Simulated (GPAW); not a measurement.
A run of GPAW 26.7.0 is set up as follows.

run.py

```python
from ase import Atoms
from ase.dft.bandgap import bandgap
from ase.io import write
from ase.units import Bohr, GPa
from gpaw import GPAW, PW
from gpaw.elf import elf_from_dft_calculation

atoms = Atoms(['Ta', 'Ru'],
              cell=[[3.187, 0.0, 0.0],
                    [0.0, 3.187, 0.0],
                    [0.0, 0.0, 3.187]],
              scaled_positions=[[0.5, 0.5, 0.5],
                                [0.0, 0.0, 0.0]],
              pbc=True)

calc = GPAW(mode=PW(600),
            xc='PBE',
            kpts={'size': (8, 8, 8), 'gamma': True},
            occupations={'name': 'fermi-dirac', 'width': 0.05},
            nbands=28,
            convergence={'density': 1e-05, 'energy': 1e-05},
            maxiter=150,
            txt='gpaw.txt')
atoms.calc = calc
energy = atoms.get_potential_energy()
forces = atoms.get_forces()
stress = atoms.get_stress()
calc.write('gs.gpw')
write('result.traj', atoms)
print(f'Energy: {energy:.6f} eV')
print('Forces (eV/A):')
print(forces.round(4))
print('Stress (GPa):', (stress / GPa).round(3))
print('Fermi level:', round(calc.get_fermi_level(), 4), 'eV')
print(f'Gap: {bandgap(calc)[0]:.4f} eV, direct: {bandgap(calc, direct=True)[0]:.4f} eV')

# fields on the real-space grid
write('density.cube', atoms, data=calc.get_pseudo_density() * Bohr**3)
write('potential.cube', atoms, data=calc.get_electrostatic_potential())
write('elf.cube', atoms, data=elf_from_dft_calculation(calc).data)
```

Potentials or basis: GPAW PAW data sets (gpaw-data 1.2.1), pw.

The run is started by

```bash
$ OMP_NUM_THREADS=1 python run.py
```

Predict the band gap on the k mesh.

none (metal or under the smearing width).

Estimate the pressure.

-2.7 GPa.

The run has no spin-orbit coupling, so splittings on Ta are missing.

Time and hardware: the PBE single point behind this (2 atoms in its input) needed 20 s on one thread of Arm Neoverse V1. The host was shared with other jobs, which can slow a run.
